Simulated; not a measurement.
# NiH: the cost of one run

Computed with an electronic-structure code (DFT PBE, with the methods named in each step, unless a step's input says otherwise).

## Step 1: The system as given

The structure is cubic, space group Fm-3m (No. 225). Conventional cell: a = 3.677 Å, b = 3.677 Å, c = 3.677 Å, α = 90.00°, β = 90.00°, γ = 90.00°. Around Ni (site symmetry m-3m) lie 6 H at 1.84 Å. Around H (site symmetry m-3m) lie 6 Ni at 1.84 Å.

Coordinates:

```
CELL_PARAMETERS angstrom
0.00000 1.83867 1.83867
1.83867 0.00000 1.83867
1.83867 1.83867 0.00000
ATOMIC_POSITIONS crystal
Ni 0.00000 0.00000 0.00000
H 0.50000 0.50000 0.50000
```

Atoms are numbered in the order of the input: Ni1, H2.

## Step 2: Free moments, LAPW

input.yaml reads:

```yaml
crystal:
  lattice:
    - [0.0, 1.8386712457, 1.8386712457]
    - [1.8386712457, 0.0, 1.8386712457]
    - [1.8386712457, 1.8386712457, 0.0]
  atoms:
    - { symbol: Ni, position: [0.0, 0.0, 0.0], spin: 1.5 }
    - { symbol: H, position: [0.5, 0.5, 0.5] }
magnetization:
  spin_polarized: true
kpoints:
  mp_grid: { grid: [13, 13, 13] }
scf:
  occupations: { method: fermi_dirac, width: 0.05 }
  lower_state_search: "off"
hamiltonian:
  xc: pbe
  pseudopotentials: { kind: all_electron, lapw: { basis_error: 0.0005 } }
output:
  forces: true
  stress: true
  eigenvalues: false
  populations: true
```

Started as:

```
> dft run input.yaml --threads 1 --pin off --max-ram 3072MiB --backend cpu --events-out ev --progress --plain --runs-dir out
```

What time and memory should one allow on 1 thread of Arm Neoverse V2, shared host?

About 27 s, with a peak of 0.37 GiB.
